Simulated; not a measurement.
¹³⁵Ba NMR of the central transition in BaPb2C2O6F2

Cell: a computed structure from the Materials Project (it need not be an observed phase), atoms as given.

Space group R-3m:H (No. 166); a = 5.2488, c = 24.0514 Å, γ = 120.00°.

```
site  Wyckoff  site symmetry       x       y       z
  Ba       3a            -3m  0.0000  0.0000  0.0000
  Pb       6c             3m  0.0000  0.0000  0.2166
   C       6c             3m  0.0000  0.0000  0.4298
   O      18h             .m  0.8571  0.1429  0.4306
   F       6c             3m  0.0000  0.0000  0.3098
```

One atom of each set is listed; the run and its k-mesh use a cell of 13 atoms with edges of 8.57, 8.57, 8.57 Å.

Level of theory: DFT, PBE, plane waves and PAW, scalar-relativistic, 420 eV cutoff, Γ-centred 5×5×5 k-points, Fermi–Dirac smearing 0.02 eV.

¹³⁵Ba has I = 3/2 and Q = 153.0 mb (Pyykkö 2018); at 11.7 T its Larmor frequency is ν₀ = 49.8 MHz (from the bare nuclear moment; shielding lowers the observed one by a per cent or two). Only the quadrupole interaction is simulated: positions count from each site's isotropic chemical shift, and shift anisotropy, dipolar and J coupling are left out.

Task: Simulate the second-order pattern (static powder, Gaussian broadening 20 kHz) of site Ba (6 O at 2.91 Å, 6 F at 3.08 Å).

Result: The calculation gives C_Q = -17.6 MHz and η = 0.00, so ν_Q = 8.82 MHz and the centre of gravity lies at -3131 ppm (-156 kHz).

(offset (kHz), height): (-573.2, 0), (-549.6, 1), (-526.0, 66), (-502.5, 100), (-478.9, 60), (-455.4, 48), (-431.8, 41), (-408.2, 37), (-384.7, 34), (-361.1, 32), (-337.6, 30), (-314.0, 28), (-290.4, 28), (-266.9, 26), (-243.3, 26), (-219.8, 25), (-196.2, 25), (-172.6, 24), (-149.1, 24), (-125.5, 24), (-102.0, 23), (-78.4, 24), (-54.8, 23), (-31.3, 24), (-7.7, 23), (15.8, 18), (39.4, 19), (63.0, 19), (86.5, 20), (110.1, 21), (133.6, 23), (157.2, 24), (180.8, 26), (204.3, 29), (227.9, 34), (251.4, 42), (275.0, 71), (298.6, 47), (322.1, 1), (345.7, 0)

An axis of threefold or higher order runs through Ba, so V_zz lies along it and η is zero.

With ν_Q/ν₀ up to 0.18, terms beyond second order are no longer negligible.

Without spin–orbit coupling (the program notes it for Ba) the gradients can shift by some per cent, and by up to a factor of two, as the program warns.

Timing: the run behind this (13 atoms in its input) took 24 s of wall time on one thread of Arm Neoverse V1. Launch command: `dft run input.yaml --threads 1 --pin off --max-ram 2560MiB --backend cpu --events-out ev --progress --plain --runs-dir out`. The host was shared, and the program was a development build.
